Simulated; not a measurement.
Input of a run:

The input input.yaml:

```yaml
crystal:
  lattice:
    - [1.61742925, -2.2736268592, 0.0]
    - [1.61742925, 2.2736268592, 0.0]
    - [0.0, 0.0, 4.5984946638]
  atoms:
    - { symbol: W, position: [0.5, 0.5, 0.5] }
    - { symbol: Nb, position: [0.0, 0.0, 0.0] }
kpoints:
  mp_grid: { grid: [10, 10, 6] }
  band_path:
    path:
      - [0.0, 0.0, 0.0]
      - [0.3765179691, 0.3765179691, 0.0]
      - [0.0, 0.5, 0.0]
      - [0.0, 0.5, 0.5]
      - [0.3765179691, 0.3765179691, 0.5]
      - [0.0, 0.0, 0.5]
      - [0.0, 0.0, 0.0]
      - [-0.5, 0.5, 0.0]
    npoints: 8
scf:
  occupations: { method: fermi_dirac, width: 0.05 }
hamiltonian:
  xc: lda
  pseudopotentials: { kind: all_electron, lapw: { basis_error: 0.001 } }
output:
  forces: true
  stress: true
  eigenvalues: true
```

Potentials or basis: all-electron LAPW, scalar-relativistic.

Command:

```bash
$ dft run input.yaml --threads 1 --pin off --max-ram 3072MiB --backend cpu --events-out ev --progress --plain --runs-dir out
```

What does it give for the pressure?

-11.4 GPa.

Estimate the band gap along the path.

none (metal or under the smearing width).

Stress tensor (GPa, compression positive):
```
-11.63   0.00   0.00
  0.00 -11.13   0.00
  0.00   0.00 -11.38
```

Caveat: spin-orbit coupling is left out, which moves the levels of the heavy elements.

Timing: the LDA band structure behind this (2 atoms in its input) took 1.7 min (wall time) on one thread of Arm Neoverse N1, with a peak memory of 0.61 GiB. The host was shared with other jobs. The program was a development build.
